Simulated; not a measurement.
# Ta2Se (P4/nmm): response to moved atoms and strain, part 2 of 2

Aim: move atoms of Ta2Se (P4/nmm) or strain its cell, and read the forces, the stress and the rise in energy.

DFT PBE, scalar-relativistic, plane waves, PAW.

**6. All atoms moved at random (σ = 0.03 Å), cell strained at random (1 %)**

The input, input.yaml:

```yaml
crystal:
  lattice:
    - [3.3987003705, 0.0015098037, 0.023135149]
    - [0.0015098037, 3.3665892422, -0.0163302852]
    - [0.0718636597, -0.0507260211, 10.500094405]
  atoms:
    - { symbol: Ta, position: [0.4856086493, 0.0090390819, 0.7762177773], spin: 0.05 }
    - { symbol: Ta, position: [-0.0012432496, 0.498559312, 0.2295849069], spin: 0.05 }
    - { symbol: Ta, position: [0.5066883158, 0.0141644288, 0.0769833932], spin: 0.05 }
    - { symbol: Ta, position: [0.0058538697, 0.5028971379, 0.9241206328], spin: 0.05 }
    - { symbol: Se, position: [0.5036302028, -0.0085562522, 0.3408411588] }
    - { symbol: Se, position: [-0.000537788, 0.4838962916, 0.652252131] }
basis:
  ecutwfc: 420
  ecutrho_ratio: 4
kpoints:
  mp_grid: { grid: [8, 8, 4] }
hamiltonian:
  xc: pbe
scf:
  occupations: { method: gaussian, width: 0.05 }
output:
  forces: true
  stress: true
  eigenvalues: true
  populations: true
magnetization:
  spin_polarized: true
```

Started as:

```sh
dft run input.yaml --threads 4 --pin off --max-ram 7168MiB --backend cpu --events-out ev --progress --plain --runs-dir out
```

The program printed, cut to the lines that bear on the results:

```text
Warning: RAYON_NUM_THREADS=4 ignored (pool sized by the plan → 4); use --threads N
[...]
Pseudopotentials: kind: paw
Pseudopotential: Ta, paw, valence charge 13, recommended cutoff 420 eV (normal), Ta.paw
Pseudopotential: Se, paw, valence charge 16, recommended cutoff 420 eV (normal), Se.paw
Functional definition: PBE
[...]
Crystal: 6 atoms, lattice volume = 120.134 Å³
Basis set: ecut = 420 eV, 2353 PW (Γ), exchange–correlation on 48×48×144 points (8 copies of the dense FFT grid, shifted against one another)
Bands: 51, of which v1, the nominal top of the filled ones, is band 42 counted from 1 (41 counted from 0)
Symmetry: 1 space group operations
Space group: P1 (ITA 1), of the structure as read, at distance tolerance 4.9e-5 Å
Magnetic group: BNS 1.1 (UNI 1), of the structure as read, at distance tolerance 4.9e-5 Å
k-points: 132 of 256 (time reversal used)
[...]
Starting moments: Σ|m| = 0.2 μB on 4 of 6 sites
[...]
WARN: the starting moments were not kept: the SCF closed with an absolute magnetisation of 4.8e-5 μB, where they sum to 0.2 μB in size (4 sites). That is at most 0.1 of that sum. Measured as dr2_m measures the in/out step, that magnetisation stands 1.4e-10 eV from none, at or under the [...]
Free energy (F): -50669.746409 eV
[...]
E sigma→0 (E₀):  -50669.742559 eV
Entropy (-TS):   -0.007699 eV (-1.283 meV/atom)
Fermi energy:    15.511324 eV
[...]
--- Forces (eV/Å), atoms counted from 1 ---
  atom   1  Ta     0.27302705    -0.34690679    -0.67381528
  atom   2  Ta     0.14281770    -0.04150204    -0.23237795
  atom   3  Ta    -0.05843794    -0.40130222    -1.05996325
  atom   4  Ta    -0.15182931     0.19285006     1.05915862
  atom   5  Se    -0.14573366     0.26698489     0.79791838
  atom   6  Se    -0.05984698     0.32988063     0.10944003
[...]
--- Stress (GPa, compression-positive) ---
        1.510501      -0.268590      -0.725160
       -0.268590       2.448329       0.020399
       -0.725160       0.020399       2.463246
  P = ⅓ Tr σ = 2.1407 GPa (21.407 kbar)
--- Band table (eV; the first three rows and the last of 264) ---
[...]
--- Löwdin populations: 6 sites ---
  site symbol       q [e]    m [muB]
     0     Ta     12.7193    -0.0000
     1     Ta     12.7549    -0.0000
     2     Ta     12.8242    -0.0000
     3     Ta     12.8547    -0.0000
     4     Se     16.1537    -0.0000
     5     Se     16.1919    -0.0000
  spilling = 0.005968 (of n_electrons = 84.000000)
```

Wall time 62 s (4 threads of Arm Neoverse V2, shared host); peak memory 1.2 GiB.

Result: volume 20.022 Å³/atom, pressure 2.14 GPa, a metal on this mesh, no moment left.

Forces on the atoms, as numbers:

| atom | x (eV/Å) | y (eV/Å) | z (eV/Å) |
| --- | --- | --- | --- |
| Ta1 | 0.273 | -0.347 | -0.674 |
| Ta2 | 0.143 | -0.042 | -0.232 |
| Ta3 | -0.058 | -0.401 | -1.060 |
| Ta4 | -0.152 | 0.193 | 1.059 |
| Se5 | -0.146 | 0.267 | 0.798 |
| Se6 | -0.060 | 0.330 | 0.109 |

**7. All atoms moved at random (σ = 0.06 Å), cell strained at random (1 %)**

The input, input.yaml:

```yaml
crystal:
  lattice:
    - [3.4174099596, 0.0038060389, -0.0040607701]
    - [0.0038060389, 3.3760828177, 0.0095838964]
    - [-0.0126137852, 0.0297700211, 10.3688993515]
  atoms:
    - { symbol: Ta, position: [0.481727775, 0.0006113761, 0.7741393378], spin: 0.05 }
    - { symbol: Ta, position: [0.0039278412, 0.506040611, 0.2269821348], spin: 0.05 }
    - { symbol: Ta, position: [0.5005842104, -0.0149091361, 0.0734811371], spin: 0.05 }
    - { symbol: Ta, position: [0.0250086963, 0.4841286814, 0.9280382925], spin: 0.05 }
    - { symbol: Se, position: [0.4907509381, 0.0280477897, 0.3457866469] }
    - { symbol: Se, position: [-0.0019994609, 0.4960806779, 0.6515724509] }
basis:
  ecutwfc: 420
  ecutrho_ratio: 4
kpoints:
  mp_grid: { grid: [8, 8, 4] }
hamiltonian:
  xc: pbe
scf:
  occupations: { method: gaussian, width: 0.05 }
output:
  forces: true
  stress: true
  eigenvalues: true
  populations: true
magnetization:
  spin_polarized: true
```

Started as:

```sh
dft run input.yaml --threads 4 --pin off --max-ram 7168MiB --backend cpu --events-out ev --progress --plain --runs-dir out
```

The program printed, cut to the lines that bear on the results:

```text
Warning: RAYON_NUM_THREADS=4 ignored (pool sized by the plan → 4); use --threads N
[...]
[... 4 set-up lines as earlier in the session ...]
[...]
Crystal: 6 atoms, lattice volume = 119.629 Å³
Basis set: ecut = 420 eV, 2341 PW (Γ), exchange–correlation on 48×48×144 points (8 copies of the dense FFT grid, shifted against one another)
Bands: 51, of which v1, the nominal top of the filled ones, is band 42 counted from 1 (41 counted from 0)
[... 2 set-up lines as earlier in the session ...]
Magnetic group: BNS 1.1 (UNI 1), of the structure as read, at distance tolerance 4.9e-5 Å
k-points: 132 of 256 (time reversal used)
[...]
Starting moments: Σ|m| = 0.2 μB on 4 of 6 sites
[...]
WARN: the starting moments were not kept: the SCF closed with an absolute magnetisation of 5.7e-6 μB, where they sum to 0.2 μB in size (4 sites). That is at most 0.1 of that sum. Measured as dr2_m measures the in/out step, that magnetisation stands 1.9e-12 eV from none, at or under the [...]
Free energy (F): -50669.741289 eV
[...]
E sigma→0 (E₀):  -50669.738291 eV
Entropy (-TS):   -0.005996 eV (-0.999 meV/atom)
Fermi energy:    15.601674 eV
[...]
--- Forces (eV/Å), atoms counted from 1 ---
  atom   1  Ta     0.64530363    -0.27231145    -0.49763294
  atom   2  Ta    -0.40295778     0.28836781     0.27942900
  atom   3  Ta     0.60414030     0.27858719    -0.13282134
  atom   4  Ta    -1.00306629     0.19201957    -0.02145563
  atom   5  Se     0.33504504    -0.56082575     0.23645217
  atom   6  Se    -0.17846156     0.07416238     0.13577233
[...]
--- Stress (GPa, compression-positive) ---
        0.262027      -0.492648       0.771759
       -0.492648       1.823979      -1.119450
        0.771759      -1.119450       3.178250
  P = ⅓ Tr σ = 1.7548 GPa (17.548 kbar)
--- Band table (eV; the first three rows and the last of 264) ---
[...]
--- Löwdin populations: 6 sites ---
  site symbol       q [e]    m [muB]
     0     Ta     12.7107    -0.0000
     1     Ta     12.7203    -0.0000
     2     Ta     12.8544    -0.0000
     3     Ta     12.8569    -0.0000
     4     Se     16.1778     0.0000
     5     Se     16.1910     0.0000
  spilling = 0.005821 (of n_electrons = 84.000000)
```

Run time: 59 s. Hardware: 4 threads of Arm Neoverse V2, shared host; peak memory 1.2 GiB.

This gives: volume 19.938 Å³/atom, pressure 1.75 GPa, no gap, no moment left.

Forces on the atoms, as numbers:

| atom | x (eV/Å) | y (eV/Å) | z (eV/Å) |
| --- | --- | --- | --- |
| Ta1 | 0.645 | -0.272 | -0.498 |
| Ta2 | -0.403 | 0.288 | 0.279 |
| Ta3 | 0.604 | 0.279 | -0.133 |
| Ta4 | -1.003 | 0.192 | -0.021 |
| Se5 | 0.335 | -0.561 | 0.236 |
| Se6 | -0.178 | 0.074 | 0.136 |

**8. Results**

The summary covers parts 1 to 2.

| change | change of free energy (meV/atom) | largest force (eV/Å) | largest change of stress (GPa) |
| --- | --- | --- | --- |
| atom 2 (Ta) moved 0.05 Å along y | 1.33 | 0.324 | 0.26 |
| atom 2 (Ta) moved 0.08 Å along x | 3.47 | 0.536 | 0.40 |
| strain e4 = +0.03, atoms carried along | 2.72 | 0.207 | 1.47 |
| strain e4 = +0.02, atoms carried along | 1.19 | 0.137 | 0.95 |
| all atoms moved at random (σ = 0.03 Å), cell strained at random (1 %) | 21.36 | 1.135 | 2.46 |
| all atoms moved at random (σ = 0.06 Å), cell strained at random (1 %) | 22.21 | 1.022 | 3.17 |

Moving atom 2 by 0.05 Å meets a restoring force of 0.323 eV/Å along the move, a force constant of about 6.5 eV/Å². Moving atom 2 by 0.08 Å meets a restoring force of 0.534 eV/Å along the move, a force constant of about 6.7 eV/Å². The strain e4 = +0.03 changes that stress component by -1.47 GPa (compression positive), a ratio of 49 GPa; that is a secant over a finite strain with the atoms carried along, not the elastic constant. The strain e4 = +0.02 changes that stress component by -0.95 GPa (compression positive), a ratio of 48 GPa; that is a secant over a finite strain with the atoms carried along, not the elastic constant. No change lowers the energy by more than 0.5 meV/atom; other distortions weren't tried. Spin–orbit coupling is left out, though the cell holds Ta; in elements this heavy it can shift levels and gaps by tenths of an eV. A run loses the moments it was seeded with; other starts can end magnetic. No dispersion term is included, so distances between weakly bound layers or units are the least certain numbers.
